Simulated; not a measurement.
Input, command and steps of a relaxation.

```yaml
crystal:
  lattice:
    - [3.2783064705, 0.0, 0.0]
    - [-1.6391532353, 2.8390966849, 0.0]
    - [0.0, 0.0, 5.43381109]
  atoms:
    - { symbol: Li, position: [0.66666667, 0.33333333, 0.38357328] }
    - { symbol: Li, position: [0.33333333, 0.66666667, 0.61642672] }
    - { symbol: Zr, position: [0.0, 0.0, 0.0] }
    - { symbol: "N", position: [0.66666667, 0.33333333, 0.77689523] }
    - { symbol: "N", position: [0.33333333, 0.66666667, 0.22310477] }
basis:
  ecutwfc: 420
kpoints:
  mp_grid: { grid: [12, 12, 4] }
hamiltonian:
  xc: pbe
  dispersion: d3bj
scf:
  occupations: { method: gaussian, width: 0.02 }
output:
  forces: true
  stress: true
  eigenvalues: true
  write_density: true
  write_potential: true
  elf: true
  volumetric_format: npy
relax:
  adjacent_minimum: "off"
  f_tol: 0.02
  max_steps: 70
  cell: { stress_tol: 0.1 }
```

```bash
dft run input.yaml --threads 2 --pin off --max-ram 5120MiB --backend cpu --events-out ev --progress --plain --runs-dir out
```

Theory: DFT PBE+D3(BJ), scalar-relativistic, plane waves, PAW.

Of 8 frames 8 are shown, positions in Å and forces in eV/Å; the SCF threshold varies from step to step. Steps run on the plane waves of an earlier cell, with a Pulay correction in the pressure. The basis is chosen afresh for the last frame, the zero of the energies, and can be on the way; energy and pressure step there, also at an unchanged geometry.

```xyz
5
Lattice="3.2783 0.0000 0.0000 -1.6392 2.8391 0.0000 0.0000 0.0000 5.4338" Properties=species:S:1:pos:R:3:forces:R:3 pbc="T T T" step=1 free_energy_over_end_meV_per_atom=3.82 pressure_GPa=-3.85
Li    1.6392    0.9464    2.0843    0.0000    0.0000   -0.0160
Li    0.0000    1.8927    3.3495    0.0000    0.0000    0.0160
Zr    0.0000    0.0000    0.0000    0.0000    0.0000    0.0000
N     1.6392    0.9464    4.2215    0.0000    0.0000   -0.0690
N     0.0000    1.8927    1.2123    0.0000    0.0000    0.0690
5
Lattice="3.2534 0.0000 0.0000 -1.6267 2.8176 0.0000 0.0000 0.0000 5.3984" Properties=species:S:1:pos:R:3:forces:R:3 pbc="T T T" step=2 free_energy_over_end_meV_per_atom=0.24 pressure_GPa=-0.38
Li    1.6267    0.9392    2.0694    0.0000    0.0000    0.0350
Li    0.0000    1.8784    3.3290    0.0000    0.0000   -0.0350
Zr    0.0000    0.0000    0.0000    0.0000    0.0000    0.0000
N     1.6267    0.9392    4.1891    0.0000    0.0000   -0.1440
N     0.0000    1.8784    1.2093    0.0000    0.0000    0.1440
5
Lattice="3.2514 0.0000 0.0000 -1.6257 2.8158 0.0000 0.0000 0.0000 5.3742" Properties=species:S:1:pos:R:3:forces:R:3 pbc="T T T" step=3 free_energy_over_end_meV_per_atom=-0.39 pressure_GPa=0.00
Li    1.6257    0.9386    2.0622    0.0000    0.0000    0.0560
Li    0.0000    1.8772    3.3120    0.0000    0.0000   -0.0560
Zr    0.0000    0.0000    0.0000    0.0000    0.0000    0.0000
N     1.6257    0.9386    4.1602    0.0000    0.0000   -0.0050
N     0.0000    1.8772    1.2140    0.0000    0.0000    0.0050
5
Lattice="3.2525 0.0000 0.0000 -1.6262 2.8167 0.0000 0.0000 0.0000 5.3631" Properties=species:S:1:pos:R:3:forces:R:3 pbc="T T T" step=4 free_energy_over_end_meV_per_atom=-0.53 pressure_GPa=0.06
Li    1.6262    0.9389    2.0631    0.0000    0.0000    0.0240
Li    0.0000    1.8778    3.2999    0.0000    0.0000   -0.0240
Zr    0.0000    0.0000    0.0000    0.0000    0.0000    0.0000
N     1.6262    0.9389    4.1499    0.0000    0.0000    0.0060
N     0.0000    1.8778    1.2132    0.0000    0.0000   -0.0060
5
Lattice="3.2528 0.0000 0.0000 -1.6264 2.8170 0.0000 0.0000 0.0000 5.3624" Properties=species:S:1:pos:R:3:forces:R:3 pbc="T T T" step=5 free_energy_over_end_meV_per_atom=-0.54 pressure_GPa=0.00
Li    1.6264    0.9390    2.0663    0.0000    0.0000   -0.0040
Li    0.0000    1.8780    3.2962    0.0000    0.0000    0.0040
Zr    0.0000    0.0000    0.0000    0.0000    0.0000    0.0000
N     1.6264    0.9390    4.1492    0.0000    0.0000    0.0060
N     0.0000    1.8780    1.2133    0.0000    0.0000   -0.0060
5
Lattice="3.2528 0.0000 0.0000 -1.6264 2.8170 0.0000 0.0000 0.0000 5.3624" Properties=species:S:1:pos:R:3:forces:R:3 pbc="T T T" step=6 free_energy_over_end_meV_per_atom=0.00 pressure_GPa=-0.09
Li    1.6264    0.9390    2.0663    0.0000    0.0000   -0.0030
Li    0.0000    1.8780    3.2962    0.0000    0.0000    0.0030
Zr    0.0000    0.0000    0.0000    0.0000    0.0000    0.0000
N     1.6264    0.9390    4.1492    0.0000    0.0000    0.0050
N     0.0000    1.8780    1.2133    0.0000    0.0000   -0.0050
5
Lattice="3.2528 0.0000 0.0000 -1.6264 2.8170 0.0000 0.0000 0.0000 5.3596" Properties=species:S:1:pos:R:3:forces:R:3 pbc="T T T" step=7 free_energy_over_end_meV_per_atom=-0.01 pressure_GPa=0.00
Li    1.6264    0.9390    2.0650    0.0000    0.0000    0.0000
Li    0.0000    1.8780    3.2946    0.0000    0.0000    0.0000
Zr    0.0000    0.0000    0.0000    0.0000    0.0000    0.0000
N     1.6264    0.9390    4.1470    0.0000    0.0000    0.0000
N     0.0000    1.8780    1.2126    0.0000    0.0000    0.0000
5
Lattice="3.2528 0.0000 0.0000 -1.6264 2.8170 0.0000 0.0000 0.0000 5.3596" Properties=species:S:1:pos:R:3:forces:R:3 pbc="T T T" step=8 free_energy_over_end_meV_per_atom=0.00 pressure_GPa=0.00
Li    1.6264    0.9390    2.0650    0.0000    0.0000    0.0000
Li    0.0000    1.8780    3.2946    0.0000    0.0000    0.0000
Zr    0.0000    0.0000    0.0000    0.0000    0.0000    0.0000
N     1.6264    0.9390    4.1470    0.0000    0.0000    0.0000
N     0.0000    1.8780    1.2126    0.0000    0.0000    0.0000
```

Time: 14 s on 2 threads of Arm Neoverse V2 (shared host), peak memory 0.38 GiB.